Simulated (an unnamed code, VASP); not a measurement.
**Two plane-wave programs on CuI**

INCAR

```
SYSTEM = CuI
PREC = Accurate
ENCUT = 520
EDIFF = 1E-7
ISMEAR = -1
SIGMA = 0.05
LREAL = .False.
LASPH = .True.
NELM = 100
ALGO = Normal
ISIF = 2
LWAVE = .False.
LCHARG = .False.
GGA = PE
NBANDS = 26
```

KPOINTS

```
regular mesh
0
Gamma
  7 7 4
  0 0 0
```

File POSCAR:

```
CuI
1.0
    4.3100000000      0.0000000000      0.0000000000
   -2.1550000000      3.7325694903      0.0000000000
    0.0000000000      0.0000000000      7.0900000000
I Cu
2 2
Direct
    0.6666666667      0.3333333333      0.8850000000
    0.3333333333      0.6666666667      0.3850000000
    0.6666666667      0.3333333333      0.5000000000
    0.3333333333      0.6666666667      0.0000000000
```

Contents of input.yaml:

```yaml
crystal:
  lattice:
    - [4.31, 0.0, 0.0]
    - [-2.155, 3.7325694903, 0.0]
    - [0.0, 0.0, 7.09]
  atoms:
    - { symbol: I, position: [0.6666666667, 0.3333333333, 0.885] }
    - { symbol: I, position: [0.3333333333, 0.6666666667, 0.385] }
    - { symbol: Cu, position: [0.6666666667, 0.3333333333, 0.5] }
    - { symbol: Cu, position: [0.3333333333, 0.6666666667, 0.0] }
hamiltonian:
  xc: pbe
  pseudopotentials: { kind: paw }
kpoints:
  mp_grid: { grid: [7, 7, 4] }
scf:
  occupations: { method: fermi_dirac, width: 0.05 }
output:
  forces: true
  stress: true
  eigenvalues: true
```

Measurements of this composition are mostly on another form, of space group No. 216.

Alike in both runs: task single point; functional PBE; k mesh 7 × 7 × 4; occupations fermi-dirac, width 0.05 eV; no spin polarisation.

|  | VASP | unnamed code |
| --- | --- | --- |
| version | VASP 6.6.1 | unnamed code |
| potentials or method | VASP PAW PBE potentials, release 64 (I, Cu) | unnamed-code PAW |
| plane-wave cutoff (eV) | 520 | 420 |
| valence electrons in the cell | 36 | 72 |

|  | VASP | unnamed code | unnamed code less VASP |
| --- | --- | --- | --- |
| gap on the k mesh at the Fermi level (eV) | 1.12 | 1.10 | -0.021 |
| least direct gap on the mesh (eV) | 1.12 | 1.10 | -0.021 |
| pressure (GPa) | -0.4 | -0.4 | -0.02 |
| largest component of the traceless stress (GPa) | 0.59 | 0.58 | -0.006 |
| rms of the force components (eV/Å) | 0.085 | 0.085 | -0.0005 |

Atom by atom the forces differ by 0.000 eV/Å (rms over components). The two sets of potentials don't hold the same shells in valence.

Caveats: spin-orbit coupling is left out, which moves the levels of the heavy elements; odd divisions of the mesh miss points on the zone boundary, where band edges often lie, so the gap on the mesh can be too wide (unnamed code).

Run times:

- unnamed code: 4.6 s of wall time on 2 threads of an Arm Neoverse V2, started by `dft run input.yaml --threads 2 --pin off --max-ram 5120MiB --backend cpu --events-out ev --progress --plain --runs-dir out`.

Each run was timed once on a host shared with other jobs, which can slow it. A time includes anything else that the run computed. The unnamed code was a development build. These times show the scale of the cost.
